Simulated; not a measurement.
VO2: a fit and a missing row

VO2, P4_2/mnm, a = 4.482 Å, c = 3.026 Å. The compound has several low-lying forms, and this is one of them. The program: PBE+U, PAW, 420 eV, Γ-centred 6×6×10 mesh on 6 atoms, Gaussian smearing 0.02 eV; U_eff V 3.25 eV; collinear spin, largest moment 0.9 μB. Shape and atoms are relaxed at each volume; pressure is positive in compression.

```
V (Å³/atom) P (GPa)
      8.915    39.56
      9.218    27.16
      9.522    16.61
      9.826     7.63
     10.130     0.00
     10.434    -6.50
     10.738   -11.99
     11.143        ?
```

Q: Take V0 = 10.130 Å³/atom, fit the third-order Birch–Murnaghan form to the other rows, and predict the missing pressure.

A: With the Eulerian strain f = ½[(V0/V)^(2/3) − 1] and y = P/[3f(1 + 2f)^(5/2)], the form is the line y = B0 + 1.5 B0 (B0′ − 4) f. Rows (f, y): 0.04446, 239.7; 0.03246, 238.3; 0.02106, 237.1; 0.01026, 235.6; -0.00976, 233.2; -0.01906, 231.1. Means f = 0.01324, y = 235.83; Σ(Δf)² = 0.002986, ΣΔfΔy = 0.3922; the slope is their ratio. y = 234.1 + 131.3 f GPa, so B0 = 234.1 GPa and B0′ = 4 + 2 × (131.3)/(3 × 234.1) = 4.37. At V = 11.143, f = -0.03078, y = 230.06 and P = -18.12 GPa. The run gave -17.94 GPa, so the fit is 0.18 GPa too low, a small miss on the scale of the series. The form still works here, 22 % of the fitted range beyond its end. Note that the largest moment runs from 0.79 to 0.93 μB along the series.

The largest moment runs from 0.79 to 0.93 μB along the series, so B0 and B0′ hold the change of the moment too.

The state reached may not be the lowest one. Moments started parallel, and an antiferromagnetic order may lie lower.

Wall times with 6 atoms in the input, where recorded: PBE+U cell relaxation, 55 s on one thread of Intel Xeon 6975P-C (Granite Rapids); PBE+U fixed-volume relaxation (7 runs), 67 to 91 s each on 2 threads of Arm Neoverse V1. Launch command of the longest: `dft run input.yaml --threads 2 --pin off --max-ram 5120MiB --backend cpu --events-out ev --progress --plain --runs-dir out`. This isn't a like-for-like benchmark. The hosts were shared, so the times are rough. The program was a development build.
